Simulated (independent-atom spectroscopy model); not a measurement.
Electron backscattering and penetration of Na₂Cu₂TeO₆

Material: Na₂Cu₂TeO₆, density 4.896 g/cm³ (from a cell in the Crystallography Open Database). Simulated by single-scattering Monte Carlo in a thick homogeneous target (6000 tracks per energy, so values carry statistical noise): Dirac partial-wave elastic cross sections of free atoms and continuous slowing down by the Joy-Luo formula, without straggling or secondary electrons. Tracks are followed down to 3 % of the beam energy or 100 eV, whichever is larger.

Beam tilt 0° from the normal.

```
beam (keV)  backscatter coefficient  mean exit energy / beam energy  depth holding 99 % of tracks (nm)  median deposition depth (nm)  radius holding 90 % of exits (nm)
         5                     0.26                            0.67                                190                            64                                100
        10                     0.25                            0.68                                580                           190                                330
        30                     0.27                            0.67                               3700                          1200                               2100
```

Run: 1.3 s of CPU time on 1 thread of Intel(R) Xeon(R) Processor @ 2.60GHz (shared host), peak memory 0.87 GiB.
